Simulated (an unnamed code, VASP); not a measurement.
**One calculation of CoO, two programs**

```xyz
4
Lattice="1.6366 0.9449 5.2804 -1.6366 0.9449 5.2804 0.0000 -1.8898 5.2804" Properties=species:S:1:pos:R:3 pbc="T T T"
Co    0.0000    0.0000   15.8331
Co    0.0000    0.0000    7.9125
O     0.0000    0.0000    5.9486
O     0.0000    0.0000   13.8693
```

Alike in both runs: functional PBE; k mesh 12 × 12 × 12; occupations gaussian, width 0.02 eV; collinear spin; Hubbard terms Co d U = 3.32 eV.

The unnamed code relaxed the structure, and its values are those at the end. VASP's run is a single point on that final structure, the one shown.

|  | VASP | unnamed code |
| --- | --- | --- |
| version | VASP 6.6.1 | unnamed code |
| potentials or method | VASP PAW PBE potentials, release 64 (Co, O) | scalar-relativistic, plane waves, PAW |
| plane-wave cutoff (eV) | 520 | 420 |
| valence electrons in the cell | 30 | 46 |

```tsv
	VASP	unnamed code	unnamed code less VASP
gap on the k mesh at the Fermi level (eV)	1.08	1.00	-0.090
least direct gap on the mesh (eV)	1.26	1.19	-0.076
pressure (GPa)	-1.6	0.0	+1.60
rms of the force components (eV/Å)	0.003	0.000	-0.0028
net moment per atom (μB)	0.00	0.00	0.000
size of the moment on the site where the two differ most (μB)	2.63	2.40	-0.236
```

Site moments also hang on the region over which each program counts them. The programs project onto different local orbitals, so the same U acts differently. The two sets of potentials don't hold the same shells in valence. The unnamed code warned: «anti_translation_declined».

A k mesh can miss the band edges. The state reached can hang on the start; a lower one may exist.

Time and hardware:

- unnamed code: 64 s of wall time on 4 threads of a virtual AMD Turin (Zen 5), started by `dft run input.yaml --threads 4 --pin off --max-ram 10240MiB --backend cpu --events-out ev --progress --plain --runs-dir out`.

Each time is that of a single run on a host shared with other jobs, which can slow it. The unnamed code's time covers its whole relaxation, of 3 steps. The unnamed code was a development build. These times show the scale of the cost.
